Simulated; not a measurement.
# NiS (P6_3/mmc): further runs, part 2 of 2

Earlier steps stand in the parts before.

## Step 4: Single point, PBE, collinear spin, ferromagnetic start

File input.yaml:

```yaml
crystal:
  lattice:
    - [3.425, 0.0, 0.0]
    - [-1.7125, 2.966137008, 0.0]
    - [0.0, 0.0, 5.34]
  atoms:
    - { symbol: Ni, position: [0.0, 0.0, 0.5], spin: 1.0 }
    - { symbol: Ni, position: [0.0, 0.0, 0.0], spin: 1.0 }
    - { symbol: S, position: [0.6666666667, 0.3333333333, 0.75] }
    - { symbol: S, position: [0.3333333333, 0.6666666667, 0.25] }
hamiltonian:
  xc: pbe
  pseudopotentials: { kind: paw }
magnetization:
  spin_polarized: true
kpoints:
  mp_grid: { grid: [9, 9, 5] }
scf:
  occupations: { method: gaussian, width: 0.023 }
output:
  forces: true
  stress: true
  eigenvalues: true
  write_density: true
  write_potential: true
  elf: true
  volumetric_format: npy
```

Potentials or basis: built-in PAW.

On the command line:

```console
$ dft run input.yaml --threads 2 --pin off --max-ram 5632MiB --backend cpu --events-out ev --progress --plain --runs-dir out
```

What it wrote:

```text
Warning: RAYON_NUM_THREADS=2 ignored (pool sized by the plan → 2); use --threads N
Engine: dft, x86_64-unknown-linux-gnu
Pseudopotentials: kind: paw
Pseudopotential: Ni, paw, valence charge 18, recommended cutoff 420 eV (normal), Ni.paw
Pseudopotential: S, paw, valence charge 6, recommended cutoff 420 eV (normal), S.paw
Functional definition: PBE
  parameter kappa = 0.804
  parameter beta = 0.06672455060314922
  exchange = pbe_x(kappa = kappa, mu = beta*pi^2/3)
  correlation = pbe_c(beta = beta)
Crystal: 4 atoms, lattice volume = 54.249 Å³
Basis set: ecut = 420 eV, 1085 PW (Γ), exchange–correlation on 48×48×72 points (8 copies of the dense FFT grid, shifted against one another)
Bands: 30, of which v1, the nominal top of the filled ones, is band 24 counted from 1 (23 counted from 0)
Symmetry: 24 space group operations
Space group: P63/mmc (ITA 194), of the structure as read, at distance tolerance 3.8e-5 Å
Magnetic group: BNS 194.263 (UNI 1493), of the structure as read, at distance tolerance 3.8e-5 Å
k-points: 36 of 405
Non-local potential: Ni, projectors of the file, l = 0: 3, l = 1: 2, l = 2: 3, l = 3: 1
Non-local potential: S, projectors of the file, l = 0: 2, l = 1: 2, l = 2: 2
PAW form: soft (Blöchl's): semilocal exchange-correlation on the pseudo side does not see the compensation charge
PAW one-centre angular grid: Ni, 590 points (default); XC on 64 Gauss nodes
PAW one-centre angular grid: S, 110 points (default); XC on 64 Gauss nodes
Initial density: superposition of atomic densities (chi_scale 0.1, normalization cell)
Starting moments: Σ|m| = 2 μB on 2 of 4 sites
Initial wavefunctions: pseudopotential atomic-orbital guess
Functional: x = pbe(κ = 0.804, μ = 0.2195149727645171), c = pbe(β = 0.06672455060314922)
iter 1 solved again at ethr=9.93e-4 eV; its pass at ethr=3.10e-3 eV (dr2=4.77e-1 eV) is discarded
SCF iter   1: F=—  HF=-13481.152711 eV  |F-HF|=—  |Δ(HF+E_count)|=         —  Δρ=7.68e-2 (↑5.33e-2 ↓7.68e-2)  dr2=4.75e-1  dr2_m=1.86e0  M=0.587 μB ∫|m|=0.616 μB  β_m=0.30  ethr=9.93e-4  ⟨swp⟩=1.0  Hψ=11185  notcnv=0
Mixer restart at iter 1: flushing history
preconditioner: auto → Resta (q_TF=auto, 2.673 Å⁻¹)  ε∞=13.3  [insulator: Δε(μ)=0.025 eV  Ē_g=8.144 eV  σ=0.023 eV  W_gap=0.56  n_scr=22 (ndim 8)  ℏωp=28.5 eV  f_vac=0.000  D(μ)=3.45/eV (n_scr^D=34)  ε∞_Penn≈13.3]
spin=Collinear: Resta preconditioning applied to the charge; magnetization (m = ρ↑ − ρ↓) channel mixes plain (no charge-response kernel on spin).
SCF iter   2: F=—  HF=-13482.459453 eV  |F-HF|=—  |Δ(HF+E_count)|=    1.31e0  Δρ=7.04e-2 (↑4.38e-2 ↓7.04e-2)  dr2=5.09e-1  dr2_m=1.49e0  M=0.339 μB ∫|m|=0.376 μB  β_m=0.43  ethr=9.90e-4  ⟨swp⟩=2.1  Hψ=2780  notcnv=0
preconditioner: auto → Kerker (q_TF=auto, 2.673 Å⁻¹)  [metal: Δε(μ)=0.009 eV  Ē_g=8.237 eV  σ=0.023 eV  W_gap=0.20  n_scr=22 (ndim 8)  ℏωp=28.5 eV  f_vac=0.000  D(μ)=5.34/eV (n_scr^D=66)]
spin=Collinear: Kerker preconditioning applied to the charge; magnetization (m = ρ↑ − ρ↓) channel mixes plain (no charge-response kernel on spin).
SCF iter   3: F=—  HF=-13484.712458 eV  |F-HF|=—  |Δ(HF+E_count)|=    2.25e0  Δρ=1.80e-2 (↑1.80e-2 ↓7.33e-3)  dr2=1.12e-1  dr2_m=2.87e-2  M=0.097 μB ∫|m|=0.103 μB  β_m=0.55  ethr=9.90e-4  ⟨swp⟩=3.0  Hψ=4772  notcnv=0  defer=44
SCF iter   4: F=—  HF=-13484.675785 eV  |F-HF|=—  |Δ(HF+E_count)|=   3.67e-2  Δρ=1.24e-2 (↑1.24e-2 ↓6.94e-3)  dr2=2.18e-1  dr2_m=4.64e-3  M=0.031 μB ∫|m|=0.032 μB  β_m=0.48  ethr=2.33e-4  ⟨swp⟩=2.5  Hψ=4695  notcnv=0  defer=104
SCF iter   5: F=—  HF=-13484.648018 eV  |F-HF|=—  |Δ(HF+E_count)|=   2.78e-2  Δρ=5.59e-3 (↑4.32e-3 ↓5.59e-3)  dr2=7.07e-2  dr2_m=3.09e-4  M=0.085 μB ∫|m|=0.085 μB  β_m=0.74  ethr=2.33e-4  ⟨swp⟩=2.0  Hψ=2377  notcnv=0  defer=104
SCF iter   6: F=—  HF=-13484.640034 eV  |F-HF|=—  |Δ(HF+E_count)|=   7.98e-3  Δρ=2.40e-3 (↑2.40e-3 ↓1.80e-3)  dr2=5.41e-3  dr2_m=8.60e-5  M=0.088 μB ∫|m|=0.088 μB  β_m=0.87  ethr=1.47e-4  ⟨swp⟩=2.0  Hψ=3142  notcnv=0  defer=104
SCF iter   7: F=—  HF=-13484.641226 eV  |F-HF|=—  |Δ(HF+E_count)|=   1.19e-3  Δρ=1.39e-3 (↑4.66e-4 ↓1.39e-3)  dr2=5.54e-4  dr2_m=3.25e-4  M=0.083 μB ∫|m|=0.083 μB  β_m=0.81  ethr=1.13e-5  ⟨swp⟩=2.5  Hψ=3742  notcnv=0  defer=107
SCF iter   8: F=—  HF=-13484.641320 eV  |F-HF|=—  |Δ(HF+E_count)|=   9.42e-5  Δρ=6.88e-4 (↑6.88e-4 ↓6.72e-4)  dr2=2.70e-5  dr2_m=2.25e-4  M=0.085 μB ∫|m|=0.085 μB  β_m=0.91  ethr=1.15e-6  ⟨swp⟩=2.3  Hψ=3324  notcnv=0  defer=107
SCF iter   9: F=—  HF=-13484.641332 eV  |F-HF|=—  |Δ(HF+E_count)|=   1.20e-5  Δρ=9.00e-5 (↑4.04e-5 ↓9.00e-5)  dr2=4.19e-6  dr2_m=1.10e-6  M=0.087 μB ∫|m|=0.087 μB  β_m=0.95  ethr=5.62e-8  ⟨swp⟩=2.0  Hψ=3457  notcnv=0  defer=107
SCF iter  10: F=—  HF=-13484.641335 eV  |F-HF|=—  |Δ(HF+E_count)|=   2.47e-6  Δρ=1.97e-5 (↑1.97e-5 ↓1.90e-5)  dr2=2.28e-7  dr2_m=1.33e-7  M=0.087 μB ∫|m|=0.087 μB  β_m=0.98  ethr=8.72e-9  ⟨swp⟩=2.0  Hψ=3189  notcnv=0  defer=107
SCF iter  11: F=—  HF=-13484.641335 eV  |F-HF|=—  |Δ(HF+E_count)|=   3.03e-7  Δρ=1.26e-5 (↑3.49e-6 ↓1.26e-5)  dr2=9.02e-8  dr2_m=1.77e-8  M=0.087 μB ∫|m|=0.087 μB  β_m=0.99  ethr=4.75e-10  ⟨swp⟩=2.0  Hψ=3285  notcnv=0  defer=107
SCF iter  12: F=—  HF=-13484.641335 eV  |F-HF|=—  |Δ(HF+E_count)|=   6.80e-9  Δρ=2.23e-6 (↑2.23e-6 ↓7.81e-7)  dr2=2.43e-9  dr2_m=4.66e-10  M=0.087 μB ∫|m|=0.087 μB  β_m=0.96  ethr=1.88e-10  ⟨swp⟩=2.1  Hψ=2998  notcnv=0  defer=107
SCF iter  13: F=-13484.641335 eV  HF=-13484.641335 eV  |F-HF|=1.64e-9  |Δ(HF+E_count)|=  8.00e-11  Δρ=1.12e-6 (↑9.65e-7 ↓1.12e-6)  dr2=1.69e-9  dr2_m=5.28e-12  M=0.087 μB ∫|m|=0.087 μB  ethr=5.05e-12  ⟨swp⟩=9.2  Hψ=13817  notcnv=0
SCF 1 converged in 13 iterations: F = -13484.641335 eV  dr2 = 1.69e-9
SCF converged after 13 iterations
Magnetization: 0.0866 μB (24.0433 up, 23.9567 down)
Absolute magnetization: 0.0866 μB (∫|ρ↑−ρ↓|, with the PAW one-centre terms)
Spin contamination: 0.0001 ħ² per cell (⟨S²⟩ above its minimum at these occupations)
Per-site moments (μB) at R_I (Å): [(0.03413632178357948, 0.9841763609148467), (0.034136321783579386, 0.9841763609148467), (0.006466548430343608, 0.9841763609148467), (0.006466548430343719, 0.9841763609148467)]
Free energy (F): -13484.641335 eV
Harris-Foulkes:  -13484.641335 eV  (|F-HF|=1.64e-9)
Internal energy: -13484.640079 eV  (E = F + TS)
E sigma→0 (E₀):  -13484.640707 eV
Entropy (-TS):   -0.001256 eV (-0.314 meV/atom)
Fermi energy:    13.044909 eV
--- Per-component energies (eV) ---
  E_band       = -694.606525
  E_kinetic    = 779.446225
  E_local      = -8978.728417  (includes V_loc(G=0)·N_el)
  E_nonlocal   = 1341.158299
  E_hartree    = 3816.939228
  E_xc         = -362.594114
  E_vxc        = -392.188848  (∫ρ·V_xc dr)
  E_paw        = -4469.835213  (= ΣΔE_a)
  E_vpaw       = -1078.168596  (= ΣTr[D̂ρ^β])
  E_aug_tail   = 0.000939  (compensation charges beyond the density's cutoff)
  E_ewald      = -5611.027025
  E_smearing   = -0.001256  (= −TS)
  E_closure    = -0.000000  (closes the sum)
  Σ components = -13484.641335   (vs F -13484.641335, Δ=0.00e0)
--- Forces (eV/Å), atoms counted from 1 ---
  atom   1  Ni     0.00000000     0.00000000     0.00000000
  atom   2  Ni    -0.00000000     0.00000000     0.00000000
  atom   3  S     -0.00000000    -0.00000000    -0.00000000
  atom   4  S      0.00000000     0.00000000     0.00000000
  max |Σ_I F_I| component: 3.70e-17 eV/Å
--- Stress (GPa, compression-positive) ---
       -0.369885      -0.000000       0.000000
       -0.000000      -0.369885      -0.000000
       -0.000000      -0.000000      -4.119279
  P = ⅓ Tr σ = -1.6197 GPa (-16.197 kbar)
--- Band table (eV; the first three rows and the last of 72) ---
  k-point 0 ↑: bands = ["-90.3542", "-90.3499", "-50.8216", "-50.7667", "-50.7593", "-50.7593", "-50.7543", "-50.7543", "-2.7639", "-0.5068", "5.2580", "8.2649", "8.2649", "9.8781", "10.5746", "10.5746", "10.7191", "10.7191", "11.4302", "11.4302", "11.5389", "11.5389", "12.0367", "12.5613", "14.5195", "14.5195", "16.6852", "17.3122", "19.7397", "19.7397"]
  k-point 1 ↑: bands = ["-90.3538", "-90.3503", "-50.8163", "-50.7719", "-50.7588", "-50.7588", "-50.7548", "-50.7548", "-2.6116", "-0.8358", "5.8253", "8.3907", "8.3907", "9.7610", "10.1128", "10.1128", "10.6458", "10.6458", "11.3163", "11.3163", "11.5055", "12.2345", "12.2345", "12.2937", "14.3664", "14.3664", "17.0429", "17.9264", "19.8095", "19.8095"]
  k-point 2 ↑: bands = ["-90.3527", "-90.3514", "-50.8026", "-50.7857", "-50.7576", "-50.7576", "-50.7560", "-50.7560", "-2.1737", "-1.5209", "7.1869", "8.7611", "8.7611", "8.7771", "9.3530", "9.3530", "10.8393", "10.8393", "11.0942", "11.0942", "11.2633", "11.7254", "13.1502", "13.1502", "13.9011", "13.9011", "17.8826", "18.5263", "20.1141", "20.1141"]
  k-point 35 ↓: bands = ["-90.3108", "-90.3095", "-50.7541", "-50.7372", "-50.7232", "-50.7232", "-50.7216", "-50.7216", "-0.3872", "-0.3872", "6.4557", "6.5882", "6.5882", "7.2656", "8.7312", "8.7312", "11.0726", "11.0813", "11.0813", "11.3616", "11.6401", "11.6401", "11.8948", "11.8948", "14.1835", "14.1835", "18.0995", "18.7271", "18.7271", "19.8365"]
```

rho_z.tsv:

```text
# z_ang	rho[e/angstrom^3]	rho_spin[e/angstrom^3]
# format = dft-planar-average/11
# lattice	3.425000000	0.000000000	0.000000000
# lattice	-1.712500000	2.966137008	0.000000000
# lattice	0.000000000	0.000000000	5.340000000
# sites	4
# site	28	0.000000000	0.000000000	2.670000000
# site	28	0.000000000	0.000000000	0.000000000
# site	16	1.712500000	0.988712336	4.005000000
# site	16	0.000000000	1.977424672	1.335000000
0.000000	2.493472e0	3.513667e-3
0.148333	2.114905e0	3.820217e-3
0.296667	1.368131e0	3.264514e-3
0.445000	7.999767e-1	1.763384e-3
0.593333	5.278119e-1	8.372555e-4
0.741667	4.395964e-1	5.471861e-4
[... 28 lines left out ...]
5.043333	1.368131e0	3.264514e-3
5.191667	2.114905e0	3.820217e-3
```

v_z.tsv:

```text
# z_ang	v_es[eV]	v_tot_up[eV]	v_tot_dn[eV]
# format = dft-planar-average/11
# xc	pbe
# density_cutoff_ev	1680
# datasets	Ni=:simpson_from_first_knot:soft	S=:simpson_from_first_knot:soft
# lattice	3.425000000	0.000000000	0.000000000
# lattice	-1.712500000	2.966137008	0.000000000
# lattice	0.000000000	0.000000000	5.340000000
# sites	4
# site	28	0.000000000	0.000000000	2.670000000
# site	28	0.000000000	0.000000000	0.000000000
# site	16	1.712500000	0.988712336	4.005000000
# site	16	0.000000000	1.977424672	1.335000000
0.000000	2.867245e0	-8.877794e0	-8.878638e0
0.148333	3.254698e0	-8.450922e0	-8.450003e0
0.296667	4.340286e0	-7.275886e0	-7.271258e0
0.445000	5.785700e0	-5.740228e0	-5.733139e0
0.593333	6.857738e0	-4.592064e0	-4.585091e0
0.741667	7.061270e0	-4.314461e0	-4.308449e0
[... 28 lines left out ...]
5.043333	4.340286e0	-7.275886e0	-7.271258e0
5.191667	3.254698e0	-8.450922e0	-8.450003e0
```

Run time: 13 s. Hardware: 2 threads of Intel Xeon at 2.50GHz (Skylake/Cascade Lake), shared host; peak memory 0.44 GiB.

Results:

```
Free energy            : -13484.6413 eV
Pressure               : -1.6 GPa
Band gap on the k mesh : none (metal or under the smearing width)
Net moment             : 0.09 μB per cell
Absolute moment        : 0.09 μB per cell
Site moments           : Ni +0.03; S +0.01 μB
```

Caveat: the starting moments weren't kept. With open d or f shells a metallic result of PBE can be an artefact of self-interaction; +U or a hybrid may open a gap.

## Step 5: The runs side by side

| smearing | gap on the mesh (eV) | pressure (GPa) | moment (μB) |
| --- | --- | --- | --- |
| gaussian 0.021 eV | none | -1.6 | 0.09 |
| gaussian 0.022 eV | none | -1.6 | 0.09 |
| gaussian 0.023 eV | none | -1.6 | 0.09 |

Alike in all rows: task single point; level PBE; potentials or basis built-in PAW; spin collinear, ferromagnetic start; cell as given; k mesh 9 × 9 × 5; cutoff (eV) 420.

Every run on the cell as given and a fine mesh finds a metal.

Caveats: the starting moments weren't kept.

Total energies depend on the potentials used, so only differences within one code and one set of settings carry meaning.
